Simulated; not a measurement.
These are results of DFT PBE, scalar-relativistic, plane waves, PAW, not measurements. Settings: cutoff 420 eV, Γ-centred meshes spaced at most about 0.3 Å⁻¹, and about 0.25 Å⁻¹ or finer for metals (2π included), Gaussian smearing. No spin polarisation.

Each guess is relaxed in cell and atoms at zero pressure, on a coarse mesh first where it starts far from rest and then on a converged one. The steps can't lower the symmetry of the start, but it can rise. Energies are static (0 K, no zero-point motion).

Two unrelaxed guesses for GaMo₃:

A.

```
Ga Mo
1.0
     4.07891    0.00000    0.00000
    -2.03945    3.53244    0.00000
     0.00000    0.00000    5.81201
Ga Mo
1 3
Cartesian
  2.0395 1.1775 2.3712
  0.0000 2.3550 1.3612
  2.0395 1.1775 4.1215
  2.0395 1.1775 0.1307
```

B.

```
Ga Mo
1.0
     0.00000    3.31254    3.31254
     3.31254    0.00000    3.31254
     3.31254    3.31254    0.00000
Ga Mo
1 3
Direct
  0.00000 0.00000 0.00000
  0.25000 0.25000 0.25000
  0.50000 0.50000 0.50000
  0.75000 0.75000 0.75000
```

Question: Do they relax into the same structure? If not, which is lower?

Answer: No. B ends lower, by 0.41 eV/atom. A: P3m1 at 20.9 Å³/atom → P3m1 at 16.5 Å³/atom; B: Fm-3m at 18.2 Å³/atom → Fm-3m (BiF3 (D0_3) type) at 15.5 Å³/atom. Counting all near atoms (those within 1.25 times the shortest distance at each site; a plus sign parts nearer from farther groups; a slash parts the counts of unlike sites), the end of A has Ga 10, Mo 8/1+9/12 and the end of B has Ga 8+6, Mo 8+6. End of A. Conventional cell: a = 2.799 Å, c = 9.729 Å. Ga is surrounded by 1 Mo at 2.62 Å, 3 Mo at 2.78 Å and 6 Ga at 2.80 Å; Mo on its first site is surrounded by 3 Ga at 2.78 Å and 9 Mo at 2.80–2.85 Å; Mo on its second site has 1 Mo at 2.50 Å, 1 Ga at 2.62 Å and 6 Mo at 2.80 Å; 1 more site not described. End of B. Conventional cell: a = 6.285 Å. Ga has 8 Mo at 2.72 Å and 6 Mo at 3.14 Å; Mo on a site of symmetry -43m has 4 Ga at 2.72 Å, 4 Mo at 2.72 Å and 6 Mo at 3.14 Å; around Mo on a site of symmetry m-3m lie 8 Mo at 2.72 Å and 6 Ga at 3.14 Å.

Ends held by symmetry can be saddle points. Neither end is the lowest form computed: that has the A15 type, space group Pm-3n (No. 223), is reached from a measured cell (COD) and lies 263 meV/atom below the better end. Even the lowest of the cells shown lies +0.10 eV/atom against the elements. Some candidate types were left out of the draw beforehand, so a known form may be missing.
